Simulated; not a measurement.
InGaP2 (R3m) under strain

A 4-atom cell of InGaP2 (R3m) from a materials database, relaxed with r2SCAN in a PAW code. The symmetry is R3m (No. 160, trigonal); a = 4.015 Å, c = 19.755 Å in the conventional setting, 22.98 Å³ an atom. Around In lie 4 P at 2.50–2.55 Å; around Ga lie 4 P at 2.35–2.43 Å; around P lie 1 Ga at 2.35 Å and 3 In at 2.50 Å; around P lie 3 Ga at 2.43 Å and 1 In at 2.55 Å.

The axes x, y and z are those of this cell:
```yaml
crystal:
  lattice:
    - [2.00742, 1.15899, 6.58486]
    - [-2.00742, 1.15899, 6.58486]
    - [0.00000, -2.31797, 6.58486]
  atoms:
    - { symbol: In, position: [0.50058, 0.50058, 0.50058] }
    - { symbol: Ga, position: [0.00022, 0.00022, 0.00022] }
    - { symbol: P, position: [0.11932, 0.11932, 0.11932] }
    - { symbol: P, position: [0.62988, 0.62988, 0.62988] }
```

Unstrained: PBE gives a direct gap of 0.683 eV at Γ. With r2SCAN the gap is 1.084 eV and direct, at Γ. The HSE06 gap is direct at Γ: 1.490 eV. Meshes: PBE 8×8×8, r2SCAN 8×8×8, HSE06 6×6×6. Strains are changes of length per length, and xy shears are angles. After each strain the atoms were relaxed again with r2SCAN within the symmetry that the strain leaves, so tilts or polar shifts that break it weren't tested; points keep the names that they have in the unstrained zone. The values are computed, spin-unpolarised, and not measurements.

Changes of the least gap in eV (an overlap counts as a negative gap):
```json
{"strain": "uniaxial +0.73 % along x", "volume change (%)": "+0.7", "space group": "Cm", "PBE": "-0.055", "r2SCAN": "-0.061", "HSE06": "-0.064", "energy rise, r2SCAN (meV/atom)": "0.6"}
{"strain": "biaxial -3.98 % in x and y, z held", "volume change (%)": "-7.8", "space group": "R3m", "PBE": "+0.314", "r2SCAN": "+0.265", "HSE06": "+0.236", "energy rise, r2SCAN (meV/atom)": "45.1"}
{"strain": "xy shear, engineering strain (angle) -1.18 %", "volume change (%)": "0.0", "space group": "P1", "PBE": "-0.038", "r2SCAN": "-0.040", "HSE06": "-0.041", "energy rise, r2SCAN (meV/atom)": "0.5"}
{"strain": "uniaxial +3.36 % along y", "volume change (%)": "+3.4", "space group": "Cm", "PBE": "-0.248", "r2SCAN": "-0.282", "HSE06": "-0.297", "energy rise, r2SCAN (meV/atom)": "10.7"}
```

Uniaxial +0.73 % along x, other directions held. HSE06: the gap goes from 1.490 to 1.426 eV (-0.064 eV); with r2SCAN the top three valence levels at Γ, grouped 2+1 from the top over 207 meV, become 1+1+1 over 204 meV. Stress change with r2SCAN, compression positive: xx -0.98, yy -0.33, zz -0.28, yz +0.09 GPa.

Biaxial -3.98 % in x and y, z held. HSE06: the gap goes from 1.490 to 1.726 eV (+0.236 eV); it turns from direct (Γ) to indirect (Γ → F); with r2SCAN the top three valence levels at Γ, grouped 2+1 from the top over 207 meV, become 2+1 over 626 meV. Stress change with r2SCAN, compression positive: xx +8.66, yy +8.66, zz +4.07 GPa.

Xy shear, engineering strain (angle) -1.18 %. HSE06: the gap goes from 1.490 to 1.449 eV (-0.041 eV); with r2SCAN the top three valence levels at Γ, grouped 2+1 from the top over 207 meV, become 1+1+1 over 248 meV. Stress change with r2SCAN, compression positive: xx 0.00, yy +0.01, zz +0.01, xy +0.54, xz -0.14 GPa.

Uniaxial +3.36 % along y, other directions held. HSE06: the gap goes from 1.490 to 1.193 eV (-0.297 eV); with r2SCAN the top three valence levels at Γ, grouped 2+1 from the top over 207 meV, become 1+1+1 over 225 meV. Stress change with r2SCAN, compression positive: xx -1.32, yy -4.27, zz -1.18, yz -0.37 GPa.

Spin-orbit coupling is left out, which matters wherever the heavy atoms make up the band edges.

The splittings at Γ are without spin-orbit coupling, which regroups them where it is of like size or larger.

Wall time of the runs with 4 atoms in the input: PBE single point (5 runs), 5.3 to 18 s each; r2SCAN single point (5 runs), 12 to 40 s each; HSE06 single point (5 runs), 2.7 to 5.5 min each. They ran on 4 threads of Arm Neoverse V1. Launch command: `dft run input.yaml --threads 4 --pin off --max-ram 4608MiB --backend cpu --events-out ev --progress --plain --runs-dir out`. This isn't a like-for-like benchmark. The hosts were shared, so the times are rough. The program was a development build.
